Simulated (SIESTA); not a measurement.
## BiO under changes of volume

One of the cells (22.063 Å³/atom); the others are scaled copies at fixed shape and fractional positions:

```
Bi O
1.0
     2.01314    1.16229    3.14301
    -2.01314    1.16229    3.14301
     0.00000   -2.32458    3.14301
Bi O
1 1
Direct
  0.00727 0.00727 0.00727
  0.26773 0.26773 0.26773
```

The cell comes from a database or a generator and needn't be the stable form of this composition.

| Quantity | Value |
| --- | --- |
| Program | SIESTA 5.4.2 |
| Functional | PBE |
| Potentials or basis | PseudoDojo 0.4 standard (PBE files) |
| Basis | DZP (energy shift 0.003 Ry; two zetas on semicore shells) |
| Grid cutoff | 800 Ry |
| Energy shift | 0.003 Ry |
| k mesh | 8 × 8 × 8 |
| Occupations | fermi-dirac, width 0.05 eV |
| Spin | no spin polarisation |

```csv
volume (Å³/atom),energy over the lowest point (meV/atom),pressure (GPa),largest force (eV/Å)
20.332,?,?,?
20.765,29.84,6.6,0.007
21.197,14.96,4.5,0.015
22.063,0.54,1.0,0.035
22.495,0.00,-0.5,0.042
22.928,3.26,-1.8,0.047
```

What does the run at 20.332 Å³/atom give?

Energy over the lowest point 50.69 meV/atom; pressure 8.9 GPa; largest force 0.002 eV/Å.

Worked out: A Birch-Murnaghan fit of order 3 (a polynomial in V^(-2/3)) to the other rows has its minimum at 22.34 Å³/atom with B0 = V·E''(V) = 76 GPa and B' = 4.7 at fixed shape and positions, which overstates the stiffness. It gives 50.72 meV/atom at 20.332 Å³/atom, against the run's 50.69, and -dE/dV = 8.9 GPa, against 8.9.

Energies are extrapolated to zero smearing.

Caveats: the basis of atomic orbitals isn't converged, which shifts pressures, moduli and gaps; an odd number of electrons without spin polarisation forces a metal; a magnetic or distorted state may lie lower.

Time and hardware: 6 timed runs behind this (PBE single point; inputs of 2 atoms) needed 45 to 58 s of wall time each (median 50 s), on one thread of AMD EPYC 7R43 (Zen 3). Launch command of the longest: `siesta < BiO.fdf > BiO.out 2>&1`. The hosts were shared, so the times are rough.
